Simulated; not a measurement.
# Generalised stacking fault in Sn3Bi

Method: DFT r2SCAN, scalar-relativistic, plane waves, PAW. The runs took a 500 eV cutoff, a Γ-centred 10×10×5 mesh and Gaussian smearing (0.15 eV). Spin–orbit coupling is left out, which can shift energies with elements as heavy as these. No spin polarisation. Energies are free energies at this smearing, counted from the undisturbed cell; pressure is positive in compression.

The undisturbed cell (relaxed at this level; it needn't be the usual structure):

```
Sn Bi
1.0
     0.00000   -4.84937    0.00000
     0.00000    0.00000   -4.84937
     9.69873    0.00000    0.00000
Sn Bi
6 2
Direct
  0.50000 0.50000 0.62500
  0.50000 0.50000 0.12500
  0.00000 0.50000 0.87500
  0.00000 0.50000 0.37500
  0.50000 0.00000 0.87500
  0.50000 0.00000 0.37500
  0.00000 0.00000 0.62500
  0.00000 0.00000 0.12500
```

The cut lies on the cell's a–b face, a (1 0 0) plane (indices in the standard cell, whose axes needn't be the Cartesian ones shown) of area 23.52 Å², between layers 2.42 Å apart. Vector c is tilted by f times 1·a − 1·b (length 6.858 Å) with the atoms' Cartesian places fixed: one unrelaxed fault a cell. The cell is metallic on the mesh throughout.

Over the sampled range (0.0000 to 0.5000), is the undisturbed cell the lowest point?

Yes, every other sampled point lies higher.

The scan:

```
     f  γ (mJ/m²)
0.0000          0
0.1667        148
0.3333        153
0.5000         13
```

Cost: 4 runs of about 25 core-minutes in all, on Arm Neoverse V1 (shared hosts).